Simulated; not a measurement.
# MgPd: a vibration from a frozen displacement

Method: DFT LDA, scalar-relativistic, plane waves, PAW. Settings: plane waves to 420 eV, k-mesh 16×16×16 (Γ-centred), Gaussian smearing 0.15 eV. No spin polarisation. Energies are free energies at this smearing, counted from the undisturbed cell; pressure is positive in compression.

Reference structure (as given, not relaxed at this level; it stands at -5.6 GPa, and it needn't be the usual structure):

```
CELL_PARAMETERS angstrom
3.16000 0.00000 0.00000
0.00000 3.16000 0.00000
0.00000 0.00000 3.16000
ATOMIC_POSITIONS crystal
Mg 0.00000 0.00000 0.00000
Pd 0.50000 0.50000 0.50000
```

Every Mg atom is moved by x along the Cartesian unit vector (0.707, 0.707, 0.000); the cell and all other atoms stay fixed. The cell's volume is 31.55 Å³; the moved atoms weigh 24.305 u together and the others 106.420 u. Some rows repeat others by symmetry and weren't run.

```csv
x (Å),ΔE (meV/cell),total force on the moved atoms along the move (eV/Å),pressure (GPa)
-0.5000,565.45,2.5976,3.3408
-0.4375,417.77,2.1374,1.1475
-0.3750,297.17,1.7299,-0.7124
-0.2500,125.31,1.0461,-3.4933
-0.1250,30.30,0.4903,-5.1116
0.0000,0.00,0.0000,-5.6421
0.1250,30.30,-0.4903,-5.1116
0.2500,125.31,-1.0461,-3.4933
0.3750,297.17,-1.7299,-0.7124
0.4375,417.77,-2.1374,1.1475
0.5000,565.45,-2.5976,3.3408
```

Problem. What frequency belongs to this motion?

Solution. The force constant is k = −dF/dx = 3.922 eV/Å², from the parabola through x = -0.1250, 0 and 0.1250. In every cell the moved atoms swing against the rest, so the mass is μ = m₁m₂/(m₁ + m₂) = 19.786 u, and ν̃ = 521.5 cm⁻¹ × √(|k|/μ) = 232 cm⁻¹, at this cell's pressure of -5.6 GPa. To first order in x, and within 1 %, the force on every atom lies along the move and, within each of the two groups, in proportion to the atom's mass, so this is itself a mode at the zone centre of this cell.

Problem. How far does the harmonic law reach?

Solution. At x = -0.500 Å, kx²/2 = 490.31 meV against the computed 565.45 meV (+15.3 %): the well stiffens in this direction at large amplitude.

Problem. The pressure changes with x². What does that say about the frequency under compression?

Solution. With E = k(V)x²/2, k ∝ V^(−2γ) and x scaling with the cell as V^(1/3), P − P0 = −∂E/∂V = (2γ − 2/3) ΔE/V. At x = 0.2500 Å, V(P − P0) = 31.55 × 2.14880 / 160.2 eV = 423.20 meV and ΔE = 125.31 meV, so γ = 1/3 + V(P − P0)/(2ΔE) = 2.02. This is the Grüneisen parameter of the motion under uniform scaling of the cell: shrinking the cell evenly by 1 % in volume raises the frequency by about 2.02 %.

In a metal these slopes depend on the k mesh and the smearing.

Timing: 6 of the runs behind this (LDA single point; inputs of 2 atoms) took 2 to 12 s of wall time each (median 12 s), on one thread (processor not recorded). Launch command: `dft run input.yaml --threads 1 --pin off --max-ram 1228MiB --backend cpu --events-out ev --progress --plain --runs-dir out`. The program was a development build.
